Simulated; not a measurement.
SrAsPt:

```xyz
6
Lattice="4.2575 0.0000 0.0000 -2.1288 3.6871 0.0000 0.0000 0.0000 9.0635" Properties=species:S:1:pos:R:3 pbc="T T T"
Pt    2.1288    1.2290    6.7976
Pt    0.0000    2.4581    2.2659
Sr    0.0000    0.0000    0.0000
Sr    0.0000    0.0000    4.5317
As    2.1288    1.2290    2.2659
As    0.0000    2.4581    6.7976
```

The cell is a database's computed one.

```yaml
Program: an electronic-structure code
Task: relaxation of cell and atoms
Functional: r2SCAN
Dispersion: D3(BJ)
Potentials_or_basis: built-in PAW
Cutoff: "500 eV (not typed: the program's choice for these potentials)"
k_mesh: 7 × 7 × 3
Occupations: fermi-dirac, width 0.05 eV
Spin: no spin polarisation
```

At the start: volume 23.71 Å³/atom.

Problem. Where does the relaxation end?

Solution. It ends after 4 steps and the volume is 23.24 Å³/atom (-2.0 %); space group P6_3/mmc (No. 194, to 0.05 Å).

Step by step:
```tsv
step	energy change (eV)	largest force (eV/Å)	volume (Å³)
1	0.0000	0.0000	142.28
2	-0.0122	0.0000	138.19
3	-0.0145	0.0000	139.43
4	-0.0140	0.0000	139.43
```

Final structure:
```
Pt Sr As
1.0
     4.24028    0.00000    0.00000
    -2.12014    3.67219    0.00000
     0.00000    0.00000    8.95458
Pt Sr As
2 2 2
Cartesian
  2.1201 1.2241 6.7159
  0.0000 2.4481 2.2386
  0.0000 0.0000 0.0000
  0.0000 0.0000 4.4773
  2.1201 1.2241 2.2386
  0.0000 2.4481 6.7159
```

Caveat: the plane-wave basis is chosen anew once the cell has moved, so the energies of steps on either side of that aren't comparable; pairwise dispersion overbinds metals, which lowers pressure and volume; the PAW data sets come from PBE, with cores solved anew for the run's functional, which leaves a small shift of forces and pressure; the dispersion damping was fitted for another functional or another form of the correction.

Run time: the r2SCAN+D3(BJ) cell relaxation behind this (6 atoms in its input) took 46 s (wall time) on 2 threads of Arm Neoverse V1, with a peak memory of 0.84 GiB. Command: `dft run input.yaml --threads 2 --pin off --max-ram 5632MiB --backend cpu --events-out ev --progress --plain --runs-dir out`. The host was shared with other jobs. The program was a development build.
